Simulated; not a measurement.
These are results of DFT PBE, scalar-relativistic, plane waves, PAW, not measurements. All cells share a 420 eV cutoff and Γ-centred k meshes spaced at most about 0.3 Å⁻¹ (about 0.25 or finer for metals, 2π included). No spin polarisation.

All energies are static (0 K, no zero-point motion).

Two relaxed structures of Ta3Sn:

A.

```cif
data_structure
_symmetry_space_group_name_H-M 'Fm-3m'
_symmetry_Int_Tables_number 225
_cell_length_a 6.7104
_cell_length_b 6.7104
_cell_length_c 6.7104
_cell_angle_alpha 90.000
_cell_angle_beta 90.000
_cell_angle_gamma 90.000
_cell_volume 302.16
loop_
_atom_site_label
_atom_site_type_symbol
_atom_site_symmetry_multiplicity
_atom_site_Wyckoff_symbol
_atom_site_fract_x
_atom_site_fract_y
_atom_site_fract_z
_atom_site_occupancy
Ta1 Ta 4 b 0.50000 0.00000 0.00000 1
Ta2 Ta 8 c 0.25000 0.75000 0.75000 1
Sn1 Sn 4 a 0.00000 0.00000 0.00000 1
```

B.

```cif
data_structure
_symmetry_space_group_name_H-M 'Pm-3n'
_symmetry_Int_Tables_number 223
_cell_length_a 5.3202
_cell_length_b 5.3202
_cell_length_c 5.3202
_cell_angle_alpha 90.000
_cell_angle_beta 90.000
_cell_angle_gamma 90.000
_cell_volume 150.59
loop_
_atom_site_label
_atom_site_type_symbol
_atom_site_symmetry_multiplicity
_atom_site_Wyckoff_symbol
_atom_site_fract_x
_atom_site_fract_y
_atom_site_fract_z
_atom_site_occupancy
Ta1 Ta 6 c 0.25000 0.00000 0.50000 1
Sn1 Sn 2 a 0.00000 0.00000 0.00000 1
```

Task: Which form is favoured at zero pressure, and by what margin per atom?

Result: B is lower, by 216 meV/atom. A has the BiF3 (D0_3) type, space group Fm-3m (No. 225), 18.9 Å³/atom and no gap on its mesh; B has the A15 type, space group Pm-3n (No. 223), 18.8 Å³/atom and no gap. Counting all near atoms (those within 1.25 times the shortest distance at each site; a plus sign parts nearer from farther groups), A has Ta 8+6, Sn 8+6 and B has Ta 2+12, Sn 12. In A, Ta on a site of symmetry m-3m is surrounded by 8 Ta at 2.91 Å and 6 Sn at 3.36 Å; Ta on a site of symmetry -43m is surrounded by 4 Sn at 2.91 Å, 4 Ta at 2.91 Å and 6 Ta at 3.36 Å; Sn has 8 Ta at 2.91 Å and 6 Ta at 3.36 Å. In B, Ta has 2 Ta at 2.66 Å, 4 Sn at 2.97 Å and 8 Ta at 3.26 Å; Sn is surrounded by 12 Ta at 2.97 Å. Origin: A, invented; B, reached from a cell as deposited in COD, among other starts. Shaken at random and relaxed again, B came back. Checks on B: no imaginary mode at Γ (other wave vectors untested).

Spin–orbit coupling, which can matter for Ta, is left out. Cells without such a test can be saddle points.
